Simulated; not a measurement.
## CdSe: the effect of functional

CdSe:

```
CELL_PARAMETERS angstrom
0.00000 2.85467 2.85467
2.85467 0.00000 2.85467
2.85467 2.85467 0.00000
ATOMIC_POSITIONS crystal
Cd 0.00000 0.00000 0.00000
Se 0.50000 0.50000 0.50000
```

Measurements of this composition are mostly on another form, of space group No. 186.

The cell isn't the ideal one: volume scaled by 0.98.

Alike in all runs:

| Quantity | Value |
| --- | --- |
| Program | unnamed code |
| Task | single point |
| Potentials or basis | all-electron LAPW, scalar-relativistic |
| Cutoff | 222 eV (chosen from the basis error) |
| Basis error allowed | 0.001 eV/atom |
| k mesh | 8 × 8 × 8 |
| Occupations | fermi-dirac, width 0.05 eV |
| Spin | no spin polarisation |

Task: One run gave: pressure -5.0 GPa. Which functional did it use?
A. PBEsol
B. r2SCAN
C. LDA

Result: C.

| functional | pressure (GPa) |
| --- | --- |
| LDA | -5.0 |
| PBEsol | -2.7 |
| r2SCAN | -0.8 |

Wall-clock times with 2 atoms in the input: LDA single point, 8 s; PBEsol single point, 8.2 s; r2SCAN single point, 11 s. They ran on one thread of Arm Neoverse V1. This isn't a like-for-like benchmark. The hosts were shared, so the times are rough. The program was a development build.
